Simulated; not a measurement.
Formation energy of BiAu2

Method: PBE, scalar-relativistic; no spin polarisation; PAW, 420 eV, 6×6×6 k-mesh, Gaussian smearing of 0.05 eV. The datasets are the program's generated set soft_2.

The chain of runs began from a cell as deposited in COD, expanded in volume.

Symmetry: Fd-3m, No. 227, cubic system. Conventional cell: a = 8.084 Å, b = 8.084 Å, c = 8.084 Å, α = 90.00°, β = 90.00°, γ = 90.00°. Around Bi (site symmetry -43m) lie 12 Au at 3.35 Å and 4 Bi at 3.50 Å. Au (site symmetry -3m) is surrounded by 6 Au at 2.86 Å. (Neighbours are counted to 15 % beyond the shortest distance.)

The elements were computed in their standard states with the same datasets, cutoff and functional. Total energies depend on the potentials used, so only differences within one code and one set of settings carry meaning.

Energy of the relaxed cell (6 atoms, smearing extrapolated to zero): -77390.705 eV. Elements, in eV/atom: Bi -12396.551, Au -13149.329.

Question: What is the formation energy?

Answer: [-77390.705 − (2 × -12396.551 + 4 × -13149.329)] / 6 = -0.05 eV/atom, or -5 kJ per mole of atoms.

The value is for 0 K, without zero-point energy. A negative value shows stability against the elements alone, not against other compounds or structures.

Spin–orbit coupling, which matters for such heavy elements, is left out.

Cost: the PBE single point behind this (6 atoms in its input) took 19 s on 4 threads of Arm Neoverse V2, with a peak memory of 0.84 GiB. Command: `dft run input.yaml --threads 4 --pin off --max-ram 7168MiB --backend cpu --events-out ev --progress --plain --runs-dir out`. The host was shared with other jobs. The program was a development build.
